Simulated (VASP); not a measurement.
# Equation of state for 6 body-centred cubic elements

PBE, VASP 6.6.1. Volumes (times the given one): 0.91, 0.94, 0.97, 1, 1.03, 1.06, 1.09. Cutoff, mesh and other numerical settings are chosen for each system.

| System | k mesh | Equilibrium volume (Å³/atom) | Bulk modulus (GPa) | Pressure derivative of the modulus | Volume at zero printed pressure (Å³/atom) |
|---|---|---|---|---|---|
| Li | 17 × 17 × 17 | 20.245 | 13.9 | 3.3 | 20.212 |
| Na | 14 × 14 × 14 | 36.986 | 7.7 | 3.5 | 36.911 |
| Mo | 19 × 19 × 19 | 15.824 | 258.0 | 4.2 | 15.814 |
| Ba | 12 × 12 × 12 | 63.738 | 8.7 | 2.3 | 63.693 |
| Ta | 18 × 18 × 18 | 18.291 | 196.0 | 3.7 | 18.289 |
| W | 19 × 19 × 19 | 16.154 | 301.5 | 4.5 | 16.154 |

## Input for Ta

INCAR:
```
GGA = PE ; ISMEAR = 2
SIGMA = 0.05 ; LWAVE = F
LCHARG = F ; ISIF = 2
NSW = 0 ; PREC = Accurate
LASPH = T ; LREAL = F
ALGO = Normal ; EDIFF = 1E-7
NELM = 120 ; GGA_COMPAT = F
ENCUT = 590
```

KPOINTS:
```
Automatic mesh
0
Gamma
  18 18 18
  0 0 0
```

POSCAR.step1:
```
Ta
1.0
   -1.6001763655      1.6001763655      1.6001763655
    1.6001763655     -1.6001763655      1.6001763655
    1.6001763655      1.6001763655     -1.6001763655
Ta
1
Direct
    0.0000000000      0.0000000000      0.0000000000
```

POSCAR.step2:
```
Ta
1.0
   -1.6175709496      1.6175709496      1.6175709496
    1.6175709496     -1.6175709496      1.6175709496
    1.6175709496      1.6175709496     -1.6175709496
Ta
1
Direct
    0.0000000000      0.0000000000      0.0000000000
```

POSCAR.step3:
```
Ta
1.0
   -1.6345992636      1.6345992636      1.6345992636
    1.6345992636     -1.6345992636      1.6345992636
    1.6345992636      1.6345992636     -1.6345992636
Ta
1
Direct
    0.0000000000      0.0000000000      0.0000000000
```

POSCAR.step4:
```
Ta
1.0
   -1.6512800000      1.6512800000      1.6512800000
    1.6512800000     -1.6512800000      1.6512800000
    1.6512800000      1.6512800000     -1.6512800000
Ta
1
Direct
    0.0000000000      0.0000000000      0.0000000000
```

POSCAR.step5:
```
Ta
1.0
   -1.6676303703      1.6676303703      1.6676303703
    1.6676303703     -1.6676303703      1.6676303703
    1.6676303703      1.6676303703     -1.6676303703
Ta
1
Direct
    0.0000000000      0.0000000000      0.0000000000
```

POSCAR.step6:
```
Ta
1.0
   -1.6836662614      1.6836662614      1.6836662614
    1.6836662614     -1.6836662614      1.6836662614
    1.6836662614      1.6836662614     -1.6836662614
Ta
1
Direct
    0.0000000000      0.0000000000      0.0000000000
```

POSCAR.step7:
```
Ta
1.0
   -1.6994023722      1.6994023722      1.6994023722
    1.6994023722     -1.6994023722      1.6994023722
    1.6994023722      1.6994023722     -1.6994023722
Ta
1
Direct
    0.0000000000      0.0000000000      0.0000000000
```

Commands (each step's output is kept before the next begins):
```
cat potpaw_PBE.64/Ta_pv/POTCAR > POTCAR
cp POSCAR.step1 POSCAR
mpirun -np 1 vasp_std > vasp.out
cp POSCAR.step2 POSCAR
mpirun -np 1 vasp_std > vasp.out
cp POSCAR.step3 POSCAR
mpirun -np 1 vasp_std > vasp.out
cp POSCAR.step4 POSCAR
mpirun -np 1 vasp_std > vasp.out
cp POSCAR.step5 POSCAR
mpirun -np 1 vasp_std > vasp.out
cp POSCAR.step6 POSCAR
mpirun -np 1 vasp_std > vasp.out
cp POSCAR.step7 POSCAR
mpirun -np 1 vasp_std > vasp.out
```

Time and hardware: 6 timed runs behind this (PBE equation of state) took 68 s to 10 min of wall time each (median 2.4 min), on 1 to 2 MPI ranks of various AMD EPYC and Intel Xeon processors. The hosts were shared with other jobs, which can slow a run.
